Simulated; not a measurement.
**Does AlGa3N4 in P-43m form from AlN and GaN?**

Plane-wave DFT with scalar-relativistic PAW potentials, cutoff 420 eV, Γ-centred meshes chosen by cell and gap, Gaussian smearing with energies taken to zero width. Every cell was relaxed (cell and atoms) in a run of its own, within the symmetry of its start. Functional: PBE.

The ternary relaxed to P-43m, 8 atoms in the computed cell, a = 4.511 Å; sites (symmetry × multiplicity) Al -43m × 1, Ga -42.m × 3, N .3m × 4.

Total energies hold large constants for each element; a whole number of eV per atom of each element is taken off below, which cancels in a balanced reaction.

| compound | lowest structure computed | structures tried | V (Å³/atom) | gap on mesh (eV) | E (eV per formula unit, common shift removed) |
| --- | --- | --- | --- | --- | --- |
| AlGa3N4 | P-43m | 3 | 11.48 | 2.15 | -4.9198 |
| AlN | P6_3mc | 4 | 10.65 | 4.03 | -2.2540 |
| GaN | P6_3mc | 7 | 11.76 | 1.71 | -0.9188 |

Q: Balance the reaction and work out its energy at 0 K.

A: The balance is AlN + 3 GaN → AlGa3N4. ΔE = 0.091 eV per formula unit, 11.3 meV/atom, and the volume changes by 0.0 %. This form of the ternary lies above these binaries, so at 0 K it is at best metastable, by at least this much: a few tens of meV per atom are within reach of entropy at synthesis temperatures (k_BT is 86 meV at 1000 K), though mixing entropy favours a disordered solid solution, not this ordered cell. Against the elements it is bound by 0.66 eV/atom, 59 times the size of this reaction energy: the binaries together are bound more strongly still, and stability is decided by the small difference. A lower form of a binary that wasn't tried would raise the value, and a lower form of the ternary would lower it.

Cost: 6 timed runs behind this took 1.9 to 35 s of wall time each (median 15 s), on 1 to 4 threads of various AMD EPYC, Arm Neoverse and Intel Xeon processors (where recorded). Launch command of the longest: `dft run input.yaml --threads 4 --pin off --max-ram 8192MiB --backend cpu --events-out ev --progress --plain --runs-dir out`. Some hosts were shared, and the program was a development build.
